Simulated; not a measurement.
Crystal: Cu2O (Cuprite).

```
CELL_PARAMETERS angstrom
4.26000 0.00000 0.00000
0.00000 4.26000 0.00000
0.00000 0.00000 4.26000
ATOMIC_POSITIONS crystal
Cu 0.75000 0.25000 0.75000
Cu 0.75000 0.75000 0.25000
Cu 0.25000 0.75000 0.75000
Cu 0.25000 0.25000 0.25000
O 0.50000 0.50000 0.50000
O 0.00000 0.00000 0.00000
```

* Program: an electronic-structure code
* Task: relaxation of cell and atoms
* Functional: rPW86-PBE
* Potentials or basis: built-in PAW
* Cutoff: 420 eV (not typed: the program's choice for these potentials)
* k mesh: 6 × 6 × 6
* Occupations: fermi-dirac, width 0.05 eV
* Spin: no spin polarisation

At the start: volume 12.88 Å³/atom.

Task: How do energy, volume and symmetry change on relaxing?

Result: It ends after 7 steps and the volume is 13.76 Å³/atom (+6.8 %); space group Pn-3m (No. 224, to 0.05 Å).

The path:
```
step  energy change (eV)  largest force (eV/Å)  volume (Å³)
   1              0.0000                0.0000        77.31
   2             -0.0810                0.0000        79.69
   3             -0.1059                0.0000        82.10
   4             -0.1055                0.0000        82.35
   5             -0.1239                0.0000        82.35
   6             -0.1235                0.0000        82.57
   7             -0.1238                0.0000        82.57
```

Final structure:
```yaml
crystal:
  lattice:
    - [4.35459, 0.00000, 0.00000]
    - [0.00000, 4.35459, 0.00000]
    - [0.00000, 0.00000, 4.35459]
  atoms:
    - { symbol: Cu, position: [0.75000, 0.25000, 0.75000] }
    - { symbol: Cu, position: [0.75000, 0.75000, 0.25000] }
    - { symbol: Cu, position: [0.25000, 0.75000, 0.75000] }
    - { symbol: Cu, position: [0.25000, 0.25000, 0.25000] }
    - { symbol: O, position: [0.50000, 0.50000, 0.50000] }
    - { symbol: O, position: [0.00000, 0.00000, 0.00000] }
```

Caveat: the plane-wave basis is chosen anew once the cell has moved, so the energies of steps on either side of that aren't comparable; the pressure holds a Pulay correction of +0.4 GPa for the finite cutoff; the run has no spin polarisation; the PAW data sets come from PBE, with cores solved anew for the run's functional, which leaves a small shift of forces and pressure.

Cost: the rPW86-PBE cell relaxation behind this (6 atoms in its input) needed 13 s on 2 threads of AMD EPYC 7B13 (Zen 3), with a peak memory of 0.47 GiB. The command was `dft run input.yaml --threads 2 --pin off --max-ram 5120MiB --backend cpu --events-out ev --progress --plain --runs-dir out`. The host was shared with other jobs. The program was a development build.
